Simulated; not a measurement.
Starting structure of a cell relaxation (symmetry kept):

```cif
data_structure
_symmetry_space_group_name_H-M 'P6_3/mmc'
_symmetry_Int_Tables_number 194
_cell_length_a 3.4505
_cell_length_b 3.4505
_cell_length_c 5.1896
_cell_angle_alpha 90.000
_cell_angle_beta 90.000
_cell_angle_gamma 120.000
_cell_volume 53.51
loop_
_atom_site_label
_atom_site_type_symbol
_atom_site_symmetry_multiplicity
_atom_site_Wyckoff_symbol
_atom_site_fract_x
_atom_site_fract_y
_atom_site_fract_z
_atom_site_occupancy
Ni1 Ni 2 a 0.00000 0.00000 0.00000 1
S1 S 2 c 0.33333 0.66667 0.25000 1
```

These are results of an electronic-structure code, DFT PBE+D3(BJ), scalar-relativistic, plane waves, PAW, not measurements.

Settings: cutoff 420 eV, Γ-centred mesh 15×15×8 on the computed 4-atom cell, Gaussian smearing of 0.10 eV; no spin polarisation.

Question: What does it relax to?

Answer: The volume decreases by 0.44 Å³/atom to 12.94 Å³/atom, and the energy falls by 6.3 meV/atom. Final structure:
Space group P6_3/mmc (No. 194). a = 3.408 Å, b = 3.408 Å, c = 5.146 Å, α = 90.00°, β = 90.00°, γ = 120.00°
```
atom site symmetry x y z
  Ni    2a      -3m.  0.0000  0.0000  0.0000
   S    2c      -6m2  0.3333  0.6667  0.2500
```

Course of the relaxation (steps run on the plane waves of an earlier cell, and the basis is chosen afresh near the end, so energy and pressure can step there; trial steps that raised the energy were taken back; energies are free energies):

```json
{"step": "1", "E − E_final (meV/atom)": "6.3", "P (GPa)": "-4.47", "V (Å³/atom)": "13.38"}
{"step": "2", "E − E_final (meV/atom)": "1.3", "P (GPa)": "-2.17", "V (Å³/atom)": "13.14"}
{"step": "3", "E − E_final (meV/atom)": "-0.1", "P (GPa)": "0.11", "V (Å³/atom)": "12.93"}
{"step": "4", "E − E_final (meV/atom)": "-0.1", "P (GPa)": "-0.01", "V (Å³/atom)": "12.94"}
{"step": "5", "E − E_final (meV/atom)": "-0.1", "P (GPa)": "0.00", "V (Å³/atom)": "12.94"}
{"step": "6", "E − E_final (meV/atom)": "0.0", "P (GPa)": "0.01", "V (Å³/atom)": "12.94"}
```

Spin polarisation was left out, and a magnetic state may lie lower.

Cost: 1 run of about 1.9 core-minutes, on Arm Neoverse N1 (shared hosts).